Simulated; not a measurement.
Ti3O5: checking an input

We look at Ti3O5: a measured crystal structure (space group C2/c), with 16 atoms per cell. Source: COD entry 4512563, which need not be the ambient phase.

Level of theory: DFT, PBE, PAW, plane waves, scalar-relativistic.

```yaml
crystal:
  lattice:
    - [5.05749739, -2.53695, 0.0]
    - [5.05749739, 2.53695, 0.0]
    - [-2.69397703, 0.0, 6.65728367]
  atoms:
    - { symbol: Ti, position: [0.8588, 0.884, 0.2814] }
    - { symbol: Ti, position: [0.116, 0.1412, 0.2186] }
    - { symbol: Ti, position: [0.1412, 0.116, 0.7186] }
    - { symbol: Ti, position: [0.884, 0.8588, 0.7814] }
    - { symbol: Ti, position: [0.5, 0.5, 0.0] }
    - { symbol: Ti, position: [0.5, 0.5, 0.5] }
    - { symbol: O, position: [0.5244, 0.8536, 0.1542] }
    - { symbol: O, position: [0.1464, 0.4756, 0.3458] }
    - { symbol: O, position: [0.4756, 0.1464, 0.8458] }
    - { symbol: O, position: [0.8536, 0.5244, 0.6542] }
    - { symbol: O, position: [0.9245, 0.2375, 0.9433] }
    - { symbol: O, position: [0.7625, 0.0755, 0.5567] }
    - { symbol: O, position: [0.0755, 0.7625, 0.0567] }
    - { symbol: O, position: [0.2375, 0.9245, 0.4433] }
    - { symbol: O, position: [0.3123, 0.6877, 0.75] }
    - { symbol: O, position: [0.6877, 0.3123, 0.25] }
hamiltonian:
  xc: pbe
  pseudopotentials: { kind: paw }
basis:
  ecutwfc: "420 ev/atom"
kpoints:
  mp_grid: { grid: [3, 3, 2] }
scf:
  occupations: { method: fermi_dirac, width: 0.03 }
  lower_state_search: "off"
output:
  forces: true
  stress: true
```

A semilocal functional without U tends to delocalise d and f electrons, and can give a metal where the real compound is an insulator.

Launched as:
```sh
dft run input.yaml --threads 2 --pin off --max-ram 5120MiB --backend cpu --events-out ev --progress --plain --runs-dir out
```

Machine: 2 threads of Arm Neoverse V2, with other jobs on the host.

Problem. Does the program run this input?

Solution. No, it refuses it: YAML parse error: error: line 27 column 12: unknown unit factor `ev/atom` [...]

Problem. What has to change?

Solution. The fault: cutoff in an unknown unit. The cutoff is an energy, such as 420 eV. Without it the same cell converges in 8 iterations, with no gap on the k-mesh.
